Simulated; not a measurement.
# TeRh: a hydrostatic pressure series

An exercise on one series of results from a longer session: the logs are not shown, and one member is left open.

Computed with an electronic-structure code (DFT r2SCAN, scalar-relativistic, plane waves, PAW, unless a step's input says otherwise).

1 further run of the same task is left out (set aside as unsound or not needed).

### The starting structure

The structure is hexagonal, space group P6_3/mmc (No. 194). The conventional cell has a = 4.020 Å, b = 4.020 Å, c = 5.709 Å, α = 90.00°, β = 90.00°, γ = 120.00°. Around Te (site symmetry -6m2) lie 6 Rh at 2.72 Å. Rh (site symmetry -3m) has 6 Te at 2.72 Å and 2 Rh at 2.85 Å in its first shell of neighbours.

Structure file:

```cif
data_structure
_symmetry_space_group_name_H-M 'P 1'
_symmetry_Int_Tables_number 1
_cell_length_a 4.0203
_cell_length_b 4.0203
_cell_length_c 5.7092
_cell_angle_alpha 90.000
_cell_angle_beta 90.000
_cell_angle_gamma 120.000
_cell_volume 79.91
loop_
_atom_site_label
_atom_site_type_symbol
_atom_site_fract_x
_atom_site_fract_y
_atom_site_fract_z
_atom_site_occupancy
Te1 Te 0.33333 0.66667 0.25000 1
Te2 Te 0.66667 0.33333 0.75000 1
Rh1 Rh 0.00000 0.00000 0.00000 1
Rh2 Rh 0.00000 0.00000 0.50000 1
```

This cell was relaxed beforehand with the same method: volume 19.98 Å³/atom, gap on the mesh none (metal).

The first run:

File input.yaml:

```yaml
crystal:
  lattice:
    - [4.046200466, 0.0, 0.0]
    - [-2.023100233, 3.5041123923, 0.0]
    - [0.0, 0.0, 5.7459435356]
  atoms:
    - { symbol: Te, position: [0.3333333333, 0.6666666667, 0.25] }
    - { symbol: Te, position: [0.6666666667, 0.3333333333, 0.75] }
    - { symbol: Rh, position: [0.0, 0.0, 0.0] }
    - { symbol: Rh, position: [0.0, 0.0, 0.5] }
basis:
  ecutwfc: 500
kpoints:
  mp_grid: { grid: [12, 12, 8] }
hamiltonian:
  xc: r2scan
scf:
  occupations: { method: gaussian, width: 0.1 }
output:
  forces: true
  stress: true
  eigenvalues: true
relax:
  adjacent_minimum: "off"
  f_tol: 0.008
  max_steps: 50
  cell: { stress_tol: 0.08, p_target: -2.0 }
```

Run with:

```
dft run input.yaml --threads 1 --pin off --max-ram 2560MiB --backend cpu --events-out ev --progress --plain --runs-dir out
```

Steps of the session up to this table: Relaxing at -2 GPa; 2 GPa; Target pressure 5 GPa; Relaxing at 10 GPa; 20 GPa; Target pressure 40 GPa.

One of the session's tables, all rows but one given; the rest of the session is left out.

Lengths are those of the vectors of the cell that was run:

| P (GPa) | V (Å³/atom) | a (Å) | b (Å) | c (Å) | ΔH (eV/atom) |
| --- | --- | --- | --- | --- | --- |
| -2 | 20.29 | 4.042 | 4.042 | 5.738 | -0.251 |
| 0 | 19.98 | 4.020 | 4.020 | 5.709 | 0.000 |
| 2 | ? | ? | ? | ? | ? |
| 5 | 19.31 | 3.974 | 3.974 | 5.647 | 0.613 |
| 10 | 18.75 | 3.934 | 3.934 | 5.595 | 1.206 |
| 20 | 17.86 | 3.869 | 3.869 | 5.510 | 2.347 |
| 40 | 16.59 | 3.774 | 3.774 | 5.381 | 4.491 |

Estimate the missing values for P (GPa) = 2.

Worked estimate for «V (Å³/atom)». A straight line through the neighbours (0, 19.98) and (5, 19.31) gives 19.98 + (19.31 − 19.98) × (2 − 0) / (5 − 0) = 19.71; a parabola fitted to 4 rows on both sides gives 19.70.

**Answer.** V (Å³/atom): 19.69; a (Å): 4.001; b (Å): 4.001; c (Å): 5.683; ΔH (eV/atom): 0.248. In «V (Å³/atom)» the line misses by +0.02 and the parabola by +0.01.

ΔH is E + PV over the energy at zero pressure; a, b and c are the vectors of the computed cell. 

Limits of these values: Other structures may take over in this range; these runs cannot find them.

Time and hardware: 7 timed runs behind this (inputs of 4 atoms) took 2.2 to 3.9 min of wall time each (median 2.9 min), on one thread of Arm Neoverse V1. For example: r2SCAN cell relaxation, 3.9 min. The hosts were shared, and the program was a development build.
